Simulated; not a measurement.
# MoSe2: response to strain

MoSe2 is deformed so: equal xx and yy strain of +2 %. What stress and forces result, by LAPW, PAW and all-electron datasets made for the crystal?

Method: DFT PBEsol, scalar-relativistic.

## (1) The system as given

It takes space group R3m (No. 160, trigonal). Conventional cell: a = 3.292 Å, b = 3.292 Å, c = 19.392 Å, α = 90.00°, β = 90.00°, γ = 120.00°. Around Mo (site symmetry 3m) lie 6 Se at 2.49 Å. Se (site symmetry 3m) has 3 Mo at 2.49 Å in its first shell of neighbours.

Coordinates:

```cif
data_structure
_symmetry_space_group_name_H-M 'R3m:H'
_symmetry_Int_Tables_number 160
_cell_length_a 3.2920
_cell_length_b 3.2920
_cell_length_c 19.3920
_cell_angle_alpha 90.000
_cell_angle_beta 90.000
_cell_angle_gamma 120.000
_cell_volume 182.00
loop_
_atom_site_label
_atom_site_type_symbol
_atom_site_symmetry_multiplicity
_atom_site_Wyckoff_symbol
_atom_site_fract_x
_atom_site_fract_y
_atom_site_fract_z
_atom_site_occupancy
Mo1 Mo 3 a 0.00000 0.00000 0.33330 1
Se1 Se 3 a 0.66667 0.33333 0.08297 1
Se2 Se 3 a 0.33333 0.66667 0.24997 1
```

The file gives the conventional cell by its symmetry; the runs use the cell typed in the input.

Atoms are numbered in the order of the input: Mo1, Se2, Se3.

## (2) After the deformation

Space group R3m before, R3m after.

## (3) All-electron LAPW

input.yaml

```yaml
crystal:
  lattice:
    - [1.6789209652, 0.9693254712, 6.464]
    - [-1.6789209652, 0.9693254712, 6.464]
    - [0.0, -1.9386509425, 6.464]
  atoms:
    - { symbol: Mo, position: [0.6667, 0.6667, 0.6667] }
    - { symbol: Se, position: [0.2503666667, 0.2503666667, 0.2503666667] }
    - { symbol: Se, position: [0.4167, 0.4167, 0.4167] }
kpoints:
  mp_grid: { grid: [14, 14, 14] }
  band_path:
    path:
      - [0.0, 0.0, 0.0]
      - [-0.5, -0.5, -0.5]
      - [-0.5, -0.1816581738, -0.8183418262]
      - [-0.1816581738, 0.1816581738, -0.5]
      - [0.0, 0.0, -0.5]
      - [0.0, 0.0, 0.0]
      - [0.0, 0.3408290869, -0.3408290869]
      - [-0.3408290869, 0.0, -0.6591709131]
      - [-0.5, 0.0, -0.5]
    npoints: 5
scf:
  occupations: { method: fermi_dirac, width: 0.08 }
hamiltonian:
  xc: pbesol
  pseudopotentials: { kind: all_electron, lapw: { basis_error: 0.0005 } }
output:
  forces: true
  stress: true
  eigenvalues: true
```

Run with:

```
$ dft run input.yaml --threads 1 --pin off --max-ram 4096MiB --backend cpu --events-out ev --progress --plain --runs-dir out
```

What it wrote, shortened:

```text
LAPW: plane waves up to 9.025 Å⁻¹, error target 5.0e-4 eV per atom; small_component_spin mean_spin; Se in spheres of 1.245 Å, 24 of its electrons in bands, Dirac shells []; Mo in spheres of 1.274 Å, 32 of its electrons in bands, Dirac shells []
[...]
Pseudopotentials: kind: all_electron
Pseudopotential: Mo, LAPW, valence charge 32, Koelling and Harmon's equation, gaussian nucleus
Pseudopotential: Se, LAPW, valence charge 24, Koelling and Harmon's equation, gaussian nucleus
Functional definition: PBEsol
[...]
Crystal: 3 atoms, lattice volume = 63.118 Å³
Basis set: ecut = 310.3395626256337 eV, 793 PW (Γ), FFT grids on a1−a3, a2−a3, a3, exchange–correlation at level 2
Bands: 48, of which v1, the nominal top of the filled ones, is band 40 counted from 1 (39 counted from 0)
Symmetry: 6 space group operations
Space group: R3m (ITA 160), of the structure as read, at distance tolerance 4.0e-5 Å
k-points: 288 of 2744 (time reversal used)
[...]
SCF iter   1: F=—  HF=-242284.030414 eV  |F-HF|=—  |Δ(HF+E_count)|=         —  Δρ=5.18e-2  dr2=2.37e0  ethr=2.96e-3  ⟨swp⟩=2.0  Hψ=85095  notcnv=0
[...]
the basis was enlarged: its passes take 593.0 KiB over the memory plan, 1 of 1 planned eigensolver slots
[...]
SCF iter  11: F=-242283.026771 eV  HF=-242283.026771 eV  |F-HF|=8.29e-9  |Δ(HF+E_count)|=   3.30e-8  Δρ=3.65e-6  dr2=1.28e-8  ethr=1.74e-10  ⟨swp⟩=3.0  Hψ=41570  notcnv=0
[...]
NSCF: frozen V_eff on 41 k-points
SCF converged after 11 iterations
Free energy (F): -242283.026771 eV
[...]
E sigma→0 (E₀):  -242283.026601 eV
Entropy (-TS):   -0.000340 eV (-0.113 meV/atom)
Fermi energy:    13.075177 eV
[...]
--- Forces (eV/Å), atoms counted from 1 ---
  atom   1  Mo     0.00000000    -0.00000000     0.09776695
  atom   2  Se    -0.00000000     0.00000000    -0.39901240
  atom   3  Se     0.00000000    -0.00000000     0.30126473
[...]
--- Stress (GPa, compression-positive) ---
       -4.238146       0.000000      -0.000000
        0.000000      -4.238146      -0.000000
        0.000000      -0.000000       2.643766
  P = ⅓ Tr σ = -1.9442 GPa (-19.442 kbar)
--- Band table (eV; the first three rows and the last of 288) ---
[...]
```

It took 9.4 min on 1 thread of Arm Neoverse V2, shared host; peak memory 1.6 GiB.

In short: pressure -1.94 GPa; gap 0.63 eV, indirect from T to S0–S2; largest force 0.399 eV/Å.

## (4) PAW with frozen cores

input.yaml

```yaml
crystal:
  lattice:
    - [1.6789209652, 0.9693254712, 6.464]
    - [-1.6789209652, 0.9693254712, 6.464]
    - [0.0, -1.9386509425, 6.464]
  atoms:
    - { symbol: Mo, position: [0.6667, 0.6667, 0.6667] }
    - { symbol: Se, position: [0.2503666667, 0.2503666667, 0.2503666667] }
    - { symbol: Se, position: [0.4167, 0.4167, 0.4167] }
kpoints:
  mp_grid: { grid: [14, 14, 14] }
scf:
  occupations: { method: fermi_dirac, width: 0.08 }
hamiltonian:
  xc: pbesol
  pseudopotentials: { kind: paw }
output:
  forces: true
  stress: true
  eigenvalues: true
  efg: { contact_densities: true }
```

Run with:

```
$ dft run input.yaml --threads 1 --pin off --max-ram 4096MiB --backend cpu --events-out ev --progress --plain --runs-dir out
```

What it wrote, shortened:

```text
[...]
Mo: output.efg is read without spin–orbit coupling, which moves field gradients at and beside such atoms by some per cent and up to a factor of two; PAW files take it under magnetization.noncollinear and magnetization.spin_orbit
[...]
Pseudopotentials: kind: paw
Pseudopotential: Mo, paw, valence charge 14, recommended cutoff 420 eV (normal)
Pseudopotential: Se, paw, valence charge 16, recommended cutoff 420 eV (normal)
Functional definition: PBEsol
[...]
Crystal: 3 atoms, lattice volume = 63.118 Å³
Basis set: ecut = 420 eV, 1245 PW (Γ), FFT grids on a1−a3, a2−a3, a3, exchange–correlation on 48×48×96 points (8 copies of the dense FFT grid, shifted against one another)
Bands: 28, of which v1, the nominal top of the filled ones, is band 23 counted from 1 (22 counted from 0)
Symmetry: 6 space group operations
[...]
  atom   1  Mo    -0.00000000    -0.00000000     0.09751119
  atom   2  Se     0.00000000     0.00000000    -0.39882068
  atom   3  Se     0.00000000    -0.00000000     0.30119966
[...]
--- Stress (GPa, compression-positive) ---
       -4.246194       0.000000       0.000000
        0.000000      -4.246194      -0.000000
       -0.000000      -0.000000       2.640519
  P = ⅓ Tr σ = -1.9506 GPa (-19.506 kbar)
--- PAW observables at the nuclei: V_zz in 10²¹ V/m², potentials from the cell's mean, atoms counted from 1 ---
  atom   1  Mo V_zz =    -8.398858   η = 0.0000   by run symmetry: allowed
            electrostatic potential = -6351.787139 V   contact ρ = 594299.701829 e/Å³
  atom   2  Se V_zz =   -11.095459   η = 0.0000   by run symmetry: allowed
            electrostatic potential = -4713.196568 V   contact ρ = 262403.597451 e/Å³
  atom   3  Se V_zz =   -11.253196   η = 0.0000   by run symmetry: allowed
            electrostatic potential = -4713.193347 V   contact ρ = 262403.683999 e/Å³
--- Band table (eV; the first three rows and the last of 288) ---
[...]
```

It took 38 s on 1 thread of Arm Neoverse V2, shared host; peak memory 0.65 GiB.

This run gives: pressure -1.95 GPa; gap on the k mesh 0.68 eV; largest force 0.399 eV/Å; Vzz Mo1 -8.40 (η = 0.00), Se2 -11.10 (η = 0.00), Se3 -11.25 (η = 0.00) (10²¹ V/m²).

## (5) All-electron PAW on datasets made for the crystal

Changes to input.yaml since step 4:

```diff
@@ -15,3 +15,3 @@
   xc: pbesol
-  pseudopotentials: { kind: paw }
+  pseudopotentials: { kind: all_electron, datasets: crystal }
 output:
```

Run with:

```
$ dft run input.yaml --threads 1 --pin off --max-ram 4096MiB --backend cpu --events-out ev --progress --plain --runs-dir out
```

What it wrote, shortened:

```text
[...]
band count auto-derived: 15 (N_el = 18.0; filled up to band 9; 13 by the electrons, moments and atoms)
Mo: output.efg is read without spin–orbit coupling, which moves field gradients at and beside such atoms by some per cent and up to a factor of two; PAW files take it under magnetization.noncollinear and magnetization.spin_orbit
[...]
Pseudopotentials: kind: all_electron
Pseudopotential: Mo, paw, valence charge 14, recommended cutoff 280 eV (normal), Koelling and Harmon's equation, gaussian nucleus
Pseudopotential: Se, paw, valence charge 16, recommended cutoff 280 eV (normal), Koelling and Harmon's equation, gaussian nucleus
Functional definition: PBEsol
[...]
Crystal: 3 atoms, lattice volume = 63.118 Å³
Basis set: ecut = 280 eV, 671 PW (Γ), FFT grids on a1−a3, a2−a3, a3, exchange–correlation on 48×48×90 points (8 copies of the dense FFT grid, shifted against one another)
[...]
       -4.239161       0.000000       0.000000
        0.000000      -4.239161      -0.000000
       -0.000000      -0.000000       2.643340
  P = ⅓ Tr σ = -1.9450 GPa (-19.450 kbar)
  It holds what live shells' own plane waves past their cutoff add
--- PAW observables at the nuclei: V_zz in 10²¹ V/m², potentials from the cell's mean, atoms counted from 1 ---
  atom   1  Mo V_zz =    -8.481851   η = 0.0000   by run symmetry: allowed
            electrostatic potential = -6350.028724 V   contact ρ = 594348.175683 e/Å³
  atom   2  Se V_zz =   -11.224526   η = 0.0000   by run symmetry: allowed
            electrostatic potential = -4711.537517 V   contact ρ = 262471.556922 e/Å³
  atom   3  Se V_zz =   -11.371892   η = 0.0000   by run symmetry: allowed
            electrostatic potential = -4711.536686 V   contact ρ = 262471.628279 e/Å³
--- Band table (eV; the first three rows and the last of 288) ---
  k-point 0: bands = ["-2.0901", "-0.6543", "6.3014", "9.8294", "9.8294", "10.8415", "10.8415", "11.8311", "12.0185", "14.9411", "14.9411", "15.4114", "15.4114"]
[...]
```

Run time: 92 s. Hardware: 1 thread of Arm Neoverse V2, shared host; peak memory 1.5 GiB.

Read from it: pressure -1.94 GPa; gap on the k mesh 0.69 eV; largest force 0.399 eV/Å; Vzz Mo1 -8.48 (η = 0.00), Se2 -11.22 (η = 0.00), Se3 -11.37 (η = 0.00) (10²¹ V/m²).

## (6) Side by side

Stress (GPa, compression positive):

| method | xx | yy | zz | yz | xz | xy |
| --- | --- | --- | --- | --- | --- | --- |
| LAPW | -4.24 | -4.24 | 2.64 | 0.00 | 0.00 | 0.00 |
| PAW | -4.25 | -4.25 | 2.64 | 0.00 | 0.00 | 0.00 |
| crystal datasets | -4.24 | -4.24 | 2.64 | 0.00 | 0.00 | 0.00 |

Forces (eV/Å):

| atom | LAPW x | LAPW y | LAPW z | PAW x | PAW y | PAW z | crystal datasets x | crystal datasets y | crystal datasets z |
| --- | --- | --- | --- | --- | --- | --- | --- | --- | --- |
| Mo1 | 0.000 | 0.000 | 0.098 | 0.000 | 0.000 | 0.098 | 0.000 | 0.000 | 0.098 |
| Se2 | 0.000 | 0.000 | -0.399 | 0.000 | 0.000 | -0.399 | 0.000 | 0.000 | -0.399 |
| Se3 | 0.000 | 0.000 | 0.301 | 0.000 | 0.000 | 0.301 | 0.000 | 0.000 | 0.301 |

| method | pressure (GPa) | gap on the k mesh (eV) | largest force (eV/Å) | Vzz Mo1 (10²¹ V/m²) | Vzz Se2 (10²¹ V/m²) | Vzz Se3 (10²¹ V/m²) | SCF cycles, by the record's count |
| --- | --- | --- | --- | --- | --- | --- | --- |
| LAPW | -1.94 | 0.69 | 0.399 | – | – | – | 11 |
| PAW | -1.95 | 0.68 | 0.399 | -8.40 | -11.10 | -11.25 | 7 |
| crystal datasets | -1.94 | 0.69 | 0.399 | -8.48 | -11.22 | -11.37 | 11 |

## (7) Summary of results

| quantity | value |
| --- | --- |
| pressure | LAPW -1.94, PAW -1.95, crystal datasets -1.94 GPa |
| largest shear or deviatoric stress (LAPW) | 4.59 GPa |

**Reading.** The largest part of the stress beyond the pressure is 4.59 GPa in size, in the zz component; the atoms are carried along and not relaxed. No run of the undeformed cell stands beside it, so pressure and stress hold what the given cell had before the change, as far as its symmetry allows. PAW: stress within 0.01 GPa of LAPW, forces within 1 meV/Å. Crystal datasets: stress within 0.01 GPa of LAPW, forces within 1 meV/Å.
